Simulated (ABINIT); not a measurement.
The system is YSi.

```xyz
4
Lattice="2.1433 -5.2838 0.0000 2.1433 5.2838 0.0000 0.0000 0.0000 3.8337" Properties=species:S:1:pos:R:3 pbc="T T T"
Y     2.1433   -3.7977    0.9584
Y     2.1433    3.7977    2.8752
Si    2.1433   -0.7981    0.9584
Si    2.1433    0.7981    2.8752
```

The cell is a database's computed one.

Base run:

```yaml
Program: ABINIT 10.8.3 (patched build)
Functional: RPBE
Potentials_or_basis: JTH PAW PBE v2.0
Cutoff: 435 eV
k_mesh: 7 × 7 × 7
Occupations: fermi-dirac, width 0.05 eV
Spin: no spin polarisation
```

Its results: band gap on the k mesh none (metal or under the smearing width); pressure 1.8 GPa; largest force 0.042 eV/Å.

Question: After a change of settings the same cell gave: band gap on the k mesh none (metal or under the smearing width); pressure 1.3 GPa; largest force 0.044 eV/Å. Which change was it?
A. functional from RPBE to PW91
B. functional from RPBE to PBEsol; k mesh from 7 × 7 × 7 to 6 × 6 × 6
C. functional from RPBE to revPBE
D. functional from RPBE to BLYP

Answer: C.

Caveats: the PAW data sets were made with another functional, which shifts forces and pressure a little.

Runs at the PBE level aren't shown here.

Wall time of the runs with 4 atoms in the input: PBEsol single point, 1.9 min; revPBE band structure, 6.3 min; RPBE band structure, 7.5 min; PW91 band structure, 8.6 min; BLYP band structure, 9.2 min. They ran on one thread of Arm Neoverse V1 or Arm Neoverse V2. Launch command: `abinit run.abi > log 2>&1`. This isn't a like-for-like benchmark. The hosts were shared, so the times are rough.
